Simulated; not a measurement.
The cell comes from COD entry 9008553, which wasn't checked; take it as a given geometry.

An input for Th: DFT, PBEsol, all-electron LAPW, scalar-relativistic.

```yaml
crystal:
  lattice:
    - [-2.055, 2.055, 2.055]
    - [2.055, -2.055, 2.055]
    - [2.055, 2.055, -2.055]
  atoms:
    - { symbol: Th, position: [0.0, 0.0, 0.0] }
kpoints:
  mp_grid: { grid: [11, 11, 11] }
  band_path:
    path:
      - [0.0, 0.0, 0.0]
      - [0.5, -0.5, 0.5]
      - [0.0, 0.0, 0.5]
      - [0.0, 0.0, 0.0]
      - [0.25, 0.25, 0.25]
      - [0.5, -0.5, 0.5]
      - [0.25, 0.25, 0.25]
      - [0.0, 0.0, 0.5]
    npoints: 5
scf:
  occupations: { method: fermi_dirac, width: 0.03 }
hamiltonian:
  xc: pbesol
  pseudopotentials: { kind: all_electron, lapw: { basis_error: 0.0005 } }
output:
  forces: true
  stress: true
  eigenvalues: true
```

The results part of the log:

```
SCF 1 converged in 8 iterations: F = -719125.063939 eV  dr2 = 3.76e-9
NSCF: frozen V_eff on 36 k-points
SCF converged after 8 iterations
Free energy (F): -719125.063939 eV
Harris-Foulkes:  -719125.063939 eV  (|F-HF|=9.31e-10)
Internal energy: -719125.059385 eV  (E = F + TS)
E sigma→0 (E₀):  -719125.061662 eV
Entropy (-TS):   -0.004553 eV (-4.553 meV/atom)
Fermi energy:    19.128688 eV
--- Per-component energies (eV) ---
  E_band       = -1592.326693
  E_kinetic    = 858575.528604
  E_xc         = -12258.255342
  E_electrostatic = -1565442.332646  (all electrons and nuclei)
  E_smearing   = -0.004553  (= −TS)
  E_closure    = 0.000000  (closes the sum)
  E_atoms      = -719117.436149  (free atoms, spherical and without spin; not in F)
  Σ components = -719125.063939   (vs F -719125.063939, Δ=0.00e0)
  Basis errors (estimates in eV, not in F): energy 2.0e-4 per atom: plane waves 1.8e-4 (9.8e-5 summed), levels above the bands 9.8e-23, relativity 9.6e-9, radial functions 1.6e-5, core shells 4.5e-7; eigenvalues (radial functions only) 3.0e-7; not estimated: angular momenta, meshes, grids; target (lapw.basis_error) 5.0e-4; muffin-tin radii Th 1.780 Å
--- Forces (eV/Å), atoms counted from 1 ---
  atom   1  Th    -0.00000000     0.00000000    -0.00000000
  max |Σ_I F_I| component: 1.51e-30 eV/Å
--- Stress (GPa, compression-positive) ---
       -6.055346      -0.000000       0.000000
       -0.000000      -6.055346      -0.000000
        0.000000      -0.000000      -6.055346
  P = ⅓ Tr σ = -6.0553 GPa (-60.553 kbar)
--- Band table (eV; the first three rows and the last of 56) ---
  k-point 0: bands = ["-164.2619", "-164.2619", "-164.2619", "-64.8834", "-64.8834", "-64.8771", "-64.8771", "-64.8771", "-20.4537", "2.6532", "2.6532", "2.6532", "14.5270", "20.2936", "20.2936", "20.2936", "20.4633", "20.4633"]
  k-point 1: bands = ["-164.2619", "-164.2619", "-164.2619", "-64.8834", "-64.8834", "-64.8771", "-64.8771", "-64.8770", "-20.4398", "2.4698", "2.6012", "2.6509", "14.8712", "19.8046", "19.8577", "20.2793", "20.5635", "20.8398"]
  k-point 2: bands = ["-164.2619", "-164.2619", "-164.2619", "-64.8834", "-64.8834", "-64.8772", "-64.8770", "-64.8767", "-20.4024", "2.0137", "2.4649", "2.6446", "15.7091", "19.3279", "19.3652", "20.2575", "20.7691", "21.0974"]
  k-point 55: bands = ["-164.2619", "-164.2619", "-164.2619", "-64.8838", "-64.8838", "-64.8759", "-64.8759", "-64.8759", "-20.1514", "1.3451", "1.3772", "1.3772", "16.6567", "16.7546", "20.6115", "21.0103", "21.0159", "21.0159"]
```

Cost: the run behind this needed 3.9 s on one thread (processor not recorded). The program was a development build.
